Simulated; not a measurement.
A crystal relaxed with r2SCAN has space group P2_1/m (No. 11) and a = 4.823 Å, b = 3.955 Å, c = 6.419 Å, β = 97.9°.

```csv
atom,site,x,y,z
Xx,2e,0.2101,0.2500,0.3031
H,4f,0.3247,0.4495,0.8682
N,2e,0.2813,0.2500,0.7673
```

The r2SCAN gap is indirect, 2.53 eV (B to Γ), below the direct gap of 2.59 eV at Γ. With PBE the valence top lies at B and the conduction bottom at Γ, 2.06 eV higher; the smallest vertical gap, at Γ, is 2.11 eV. Meshes: r2SCAN 6×6×4, PBE 6×6×4. r2SCAN's ε∞ is 2.8, 2.4 and 2.5 along x, y and z.

Q: Which element is Xx?
A. Rb
B. K
C. Cs
D. Li

A: A. Xx is Rb: RbH2N (P2_1/m) from a database of computed structures. Rb has 6 H at 2.89–3.02 Å and 6 N at 2.95–3.50 Å; H has 1 N at 1.02 Å and 3 Rb at 2.89–3.02 Å; N has 2 H at 1.02 Å and 6 Rb at 2.95–3.50 Å.

(Simulation; spin polarisation is off.)

Spin-orbit coupling is left out.

Run times: 5 timed runs behind this (inputs of 8 atoms) needed 4.6 to 84 s of wall time each (median 27 s), on 4 threads of Arm Neoverse V1. The hosts were shared, and the program was a development build.
